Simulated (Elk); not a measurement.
# Zn L3-edge absorption of HoZn

```
Ho Zn
1.0
     3.54800    0.00000    0.00000
     0.00000    3.54800    0.00000
     0.00000    0.00000    3.54800
Ho Zn
1 1
Direct
  0.00000 0.00000 0.00000
  0.50000 0.50000 0.50000
```

Atoms are numbered in the order listed.

The cell is COD entry 1522549, as deposited and not checked against the literature; nothing was relaxed.

Where the f shell is localised, expect the real compound to differ from this run without U.

Runs of this kind can end on a higher state of the open shell or of the magnetic order, so this needn't be the ground state of the method.

These are results of Elk 11.2.3 with local patches, DFT, PBE, all-electron APW+lo, Dirac cores, scalar-relativistic bands with second-variational spin-orbit coupling, not measurements.

Sampling and basis: a Γ-centred 9×9×9 k mesh, Fermi–Dirac smearing of 0.272 eV, R·Kmax = 8 on the mean sphere radius, lmax = 10, spin-polarised from start moments Ho1 up, magnetisation along z, ending with a spin moment of 3.46 μB in the cell; no run of a second program bears this one out, and levels, gaps and moments can depend on Elk's basis and start; Elk's second-variational spin–orbit coupling lacks p1/2 local orbitals, so p splittings of heavy atoms come out low, by 10 to 20 %.

The Zn 2p shell is put among the bands by a local orbital, and Im ε is summed over dipole transitions between independent particles: no core hole and no many-body shifts, Lorentzian width 0.27 eV, then smoothed by a Gaussian of σ = 0.45 eV. The mean is that of the xx, yy and zz components. Energies count from the threshold (the core level to the lowest empty state), 993 eV on the Kohn–Sham scale; measured edges lie higher. Transitions from the deeper spin–orbit partner start 23.5 eV higher and lie outside the range shown. Heights depend on the basis, and the smearing of the occupations adds weight just under the threshold. Peak positions grow less certain, by 1 to 2 eV, past some 12 eV over an onset, and fine ripples come from the finite k mesh.

Problem. Where do the distinct peaks (prominence of 5 units or more within the range shown) of the orientation-averaged spectrum lie (height, with the largest as 100)?

Solution. 3.7 eV (88), 12.0 eV (96), 14.8 eV (100).

Problem. Tabulate the spectrum, scaled to 100 at the maximum of the mean.

Solution. 
| E − threshold (eV) | mean |
| --- | --- |
| -1.4 | 6 |
| -0.5 | 21 |
| 0.3 | 49 |
| 1.2 | 55 |
| 2.0 | 65 |
| 2.9 | 71 |
| 3.7 | 88 |
| 4.6 | 75 |
| 5.4 | 50 |
| 6.3 | 41 |
| 7.1 | 47 |
| 8.0 | 60 |
| 8.8 | 80 |
| 9.7 | 87 |
| 10.5 | 83 |
| 11.4 | 90 |
| 12.2 | 94 |
| 13.1 | 85 |
| 14.0 | 93 |
| 14.8 | 100 |
| 15.7 | 90 |
| 16.5 | 84 |
| 17.4 | 84 |

The Elk run behind this (2 atoms in its input) took 18 min (wall time) on one thread of AMD EPYC 7R13 (Zen 3). The command was `OMP_NUM_THREADS=1 elk`. The host was shared with other jobs.
